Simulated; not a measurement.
# InTe: the cost of one run

Program: an electronic-structure code. Level of theory: DFT PBE, scalar-relativistic, plane waves, PAW. These are calculated values, not measurements.

1 further run of the same task is left out (set aside as unsound or not needed).

### 1 The structure to begin with

Symmetry: Fm-3m, No. 225, cubic system. The conventional cell has a = 6.287 Å, b = 6.287 Å, c = 6.287 Å, α = 90.00°, β = 90.00°, γ = 90.00°. In (site symmetry m-3m) is surrounded by 6 Te at 3.14 Å. Around Te (site symmetry m-3m) lie 6 In at 3.14 Å.

Structure file:

```xyz
2
Lattice="0.0000 3.1434 3.1434 3.1434 0.0000 3.1434 3.1434 3.1434 0.0000" Properties=species:S:1:pos:R:3 pbc="T T T"
In    0.0000    0.0000    0.0000
Te    3.1434    3.1434    3.1434
```

This cell was relaxed beforehand with the same method: volume 31.06 Å³/atom, gap on the mesh none (metal).

### 2 Static run: bands, density of states and charges

Input file input.yaml:

```yaml
crystal:
  lattice:
    - [0.0, 3.1433782206, 3.1433782206]
    - [3.1433782206, 0.0, 3.1433782206]
    - [3.1433782206, 3.1433782206, 0.0]
  atoms:
    - { symbol: In, position: [0.0, 0.0, 0.0] }
    - { symbol: Te, position: [0.5, 0.5, 0.5] }
basis:
  ecutwfc: 420
kpoints:
  mp_grid: { grid: [12, 12, 12] }
  band_path:
    path:
      - [[0.0, 0.0, 0.0], [0.5, 0.0, 0.5], [0.625, 0.25, 0.625]]
      - [[0.375, 0.375, 0.75], [0.0, 0.0, 0.0], [0.5, 0.5, 0.5], [0.5, 0.25, 0.75], [0.5, 0.0, 0.5]]
    npoints: 14
hamiltonian:
  xc: pbe
scf:
  occupations: { method: gaussian, width: 0.1 }
  n_extra_bands: 6
output:
  forces: true
  stress: true
  eigenvalues: true
  populations: true
  dos: { projected: true, de: 0.02, nscf_kmesh: { grid: [18, 18, 18] } }
  bader: true
  write_density: true
  write_potential: true
  elf: true
  volumetric_format: npy
```

Started as:

```sh
$ dft run input.yaml --threads 1 --pin off --max-ram 2560MiB --backend cpu --events-out ev --progress --plain --runs-dir out
```

Q: Estimate wall time and peak memory on 1 thread of an Arm CPU, shared host.

About 28 s, with a peak of 0.41 GiB.
